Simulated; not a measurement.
**Relaxing TiPd**

The calculation used DFT PBEsol, scalar-relativistic, plane waves, PAW. (420 eV cutoff, 16×16×16 k-mesh, Gaussian smearing of 0.10 eV, no spin polarisation)

What was changed: uniaxial strain along c, with a, b and atoms relaxed: -3.0 %.

Command:

```bash
dft run input.yaml --threads 1 --pin off --max-ram 2560MiB --backend cpu --events-out ev --progress --plain --runs-dir out
```

Input:

```yaml
crystal:
  lattice:
    - [3.1553858374, 0.0, 0.0]
    - [0.0, 3.1553858374, 0.0]
    - [0.0, 0.0, 3.0379397144]
  atoms:
    - { symbol: Ti, position: [0.5, 0.5, 0.5] }
    - { symbol: Pd, position: [0.0, 0.0, 0.0] }
basis:
  ecutwfc: 420
kpoints:
  mp_grid: { grid: [16, 16, 16] }
hamiltonian:
  xc: pbesol
scf:
  occupations: { method: gaussian, width: 0.1 }
output:
  forces: true
  stress: true
  eigenvalues: true
relax:
  adjacent_minimum: "off"
  f_tol: 0.008
  max_steps: 40
  cell: { stress_tol: 0.015, fix: [c, angles] }
```

F is the free energy. Steps run on the plane waves of an earlier cell, but the last one, and at times one on the way, on a freshly chosen basis, so a repeated geometry can differ a little in energy. The held parts of the cell keep their stress, so P needn't end at zero.

Steps:

```csv
step,F − F(1) (eV),largest force component (eV/Å),V (Å³/atom),P (GPa)
1,0.0000,0.000,15.124,2.70
2,-0.0044,0.000,15.581,-2.48
3,-0.0062,0.000,15.427,-0.82
4,-0.0062,0.000,15.422,-0.77
5,-0.0063,0.000,15.422,-0.77
```

Relaxed structure:

```yaml
crystal:
  lattice:
    - [3.18634, 0.00000, 0.00000]
    - [0.00000, 3.18634, 0.00000]
    - [0.00000, 0.00000, 3.03794]
  atoms:
    - { symbol: Ti, position: [0.50000, 0.50000, 0.50000] }
    - { symbol: Pd, position: [0.00000, 0.00000, 0.00000] }
```

Symmetry: P4/mmm, No. 123, tetragonal system. The conventional cell has a = 3.186 Å, b = 3.186 Å, c = 3.038 Å, α = 90.00°, β = 90.00°, γ = 90.00°. Ti (site symmetry 4/mmm) has 8 Pd at 2.72 Å and 2 Ti at 3.04 Å as nearest neighbours. Pd (site symmetry 4/mmm) has 8 Ti at 2.72 Å and 2 Pd at 3.04 Å as nearest neighbours.

The run converged. Time: 70 s on 1 thread of Arm Neoverse V1, on a shared host, peak memory 0.49 GiB.